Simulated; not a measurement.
CsH, one cell by several methods

```
CELL_PARAMETERS angstrom
0.00000 3.17218 3.21988
3.17218 0.00000 3.21988
3.17218 3.17218 0.00000
ATOMIC_POSITIONS crystal
Cs 0.00000 0.00000 0.00000
H 0.50000 0.50000 0.50000
```

Atoms are numbered in the order listed.

The cell is COD entry 9008622, as deposited and not checked against the literature; nothing was relaxed. The listed cell was then made from it by scaling, straining or moving an atom.

No spin–orbit coupling, which matters for the heavy atoms here.

All numbers are computed: DFT, PBE, PAW with the program's default frozen-core files, scalar-relativistic; DFT, PBE, all-electron PAW with datasets made for the crystal, scalar-relativistic; DFT, PBE, all-electron LAPW, scalar-relativistic.

For PAW: a Γ-centred 8×8×8 k mesh, Fermi–Dirac smearing of 0.03 eV, cutoff 420 eV, no spin polarisation. The crystal-made all-electron datasets (AE datasets) take a cutoff of 180 eV at this cell. LAPW targets a basis error of 0.5 meV/atom. The runs share mesh, smearing and spin set-up. Plane-wave (PAW) pressures include the program's estimate of the Pulay term.

Stress and pressure are positive in compression.

The change that made this cell: z strained by +1 % at fixed volume.

Spin–orbit coupling is left out, which moves gradients at and beside heavy atoms by some per cent and at worst by a factor of two.

| quantity | PAW | AE datasets | LAPW |
| --- | --- | --- | --- |
| pressure (GPa) | 0.27 | 0.27 | 0.27 |
| stress xx (GPa) | 0.37 | 0.37 | 0.37 |
| stress zz (GPa) | 0.07 | 0.07 | 0.07 |
| band gap (eV) | 2.329 | 2.329 | 2.328 |
| largest principal field gradient Vzz at Cs1 (10²¹ V/m²) | 1.04 | 1.04 | – |

Timing: 3 timed runs behind this (inputs of 2 atoms) took 4.5 to 6.5 s of wall time each, on one thread of Arm Neoverse V1. Launch command: `dft run input.yaml --threads 1 --pin off --max-ram 2048MiB --backend cpu --events-out ev --progress --plain --runs-dir out`. The hosts were shared, so the times are rough. The program was a development build.
